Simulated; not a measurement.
**AlP: the effect of functional**

AlP:

```xyz
2
Lattice="0.0000 2.7255 2.7255 2.7255 0.0000 2.7255 2.7255 2.7255 0.0000" Properties=species:S:1:pos:R:3 pbc="T T T"
P     4.0882    4.0882    4.0882
Al    0.0000    0.0000    0.0000
```

Alike in all runs:

- Program: an electronic-structure code
- Task: single point
- Potentials or basis: all-electron PAW datasets made for the crystal
- k mesh: 4 × 4 × 4
- Occupations: fermi-dirac, width 0.05 eV
- Spin: no spin polarisation

```csv
functional,cutoff,gap on the mesh (eV),pressure (GPa)
PBE,180 eV (chosen from the basis error),1.55,3.1
HSE06,290 eV (chosen from the basis error),2.26,1.6
PBE0,290 eV (chosen from the basis error),?,?
```

**Question.** What does the run with functional PBE0 give?

**Answer.** gap on the mesh 2.96 eV; pressure 1.5 GPa.

Caveats: all runs use coarse meshes.

A k mesh can miss the band edges.

The runs don't all hold the same shells in valence.

Wall-clock times with 2 atoms in the input: PBE single point, 1.9 s; HSE06 single point, 21 s; PBE0 single point, 24 s. They ran on one thread of Arm Neoverse V1. This isn't a like-for-like benchmark. The hosts were shared, so the times are rough. The program was a development build.
